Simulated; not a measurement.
**Sc₂Al: competing structures**

These are results of DFT PBE, scalar-relativistic, plane waves, PAW, not measurements. Settings: cutoff 420 eV, Γ-centred meshes no coarser than 0.19 Å⁻¹ for metals and 0.3 Å⁻¹ for insulators (2π included), Gaussian smearing.

All energies are static (0 K, no zero-point motion). The comparison covers the computed candidates alone. The k mesh leaves about 4 meV/atom of noise in metals. No run is spin-polarised.

```
#                    started from         space group  atoms  V (Å³/atom)  ΔE (meV/atom)  gap on mesh (eV)
1                   database cell  P6_3/mmc (No. 194)      6         21.3              0              0.00
2      MoSi2 (C11b) type, changed    I4/mmm (No. 139)      3         21.3             43              0.00
3  cadmium chloride type, changed      R-3m (No. 166)      3         22.2            195              0.00
4             CaCl2 type, changed       Immm (No. 71)      3         22.9            282              0.00
5          cubic Laves (C15) type     Fd-3m (No. 227)      6         22.2            558              0.00
```

The lowest structure: Space group P6_3/mmc (No. 194), hexagonal, a = 4.899 Å, c = 6.160 Å. Sc on Wyckoff site a (2 atoms of the primitive cell) has 8 Sc at 3.08–3.22 Å and 6 Al at 3.22 Å; Sc on Wyckoff site d (2 atoms of the primitive cell) is coordinated by 3 Al at 2.83 Å, 2 Al at 3.08 Å and 6 Sc at 3.22 Å; Al has 3 Sc at 2.83 Å and 8 Sc at 3.08–3.22 Å. Its energy against the elements is -0.35 eV/atom. The zero of energy is the lowest elemental structures computed at the same level; no fitted shifts are applied.

```cif
data_structure
_symmetry_space_group_name_H-M 'P6_3/mmc'
_symmetry_Int_Tables_number 194
_cell_length_a 4.8987
_cell_length_b 4.8987
_cell_length_c 6.1598
_cell_angle_alpha 90.000
_cell_angle_beta 90.000
_cell_angle_gamma 120.000
_cell_volume 128.01
loop_
_atom_site_label
_atom_site_type_symbol
_atom_site_symmetry_multiplicity
_atom_site_Wyckoff_symbol
_atom_site_fract_x
_atom_site_fract_y
_atom_site_fract_z
_atom_site_occupancy
Sc1 Sc 2 a 0.00000 0.00000 0.00000 1
Sc2 Sc 2 d 0.33333 0.66667 0.75000 1
Al1 Al 2 c 0.33333 0.66667 0.25000 1
```

The second: Space group I4/mmm (No. 139), tetragonal, a = 3.169 Å, c = 12.729 Å. Sc is coordinated by 4 Al at 2.98 Å and 8 Sc at 3.17–3.31 Å; Al has 8 Sc at 2.98 Å and 4 Al at 3.17 Å.

Cost: 11 of the runs behind this took 1.9 s to 5.4 min of wall time each (median 40 s), on 1 to 4 threads of various Arm Neoverse and Intel Xeon processors (where recorded). Launch command of the longest: `dft run input.yaml --threads 1 --pin off --max-ram 2560MiB --backend cpu --events-out ev --progress --plain --runs-dir out`. Some hosts were shared with other jobs. The program was a development build.
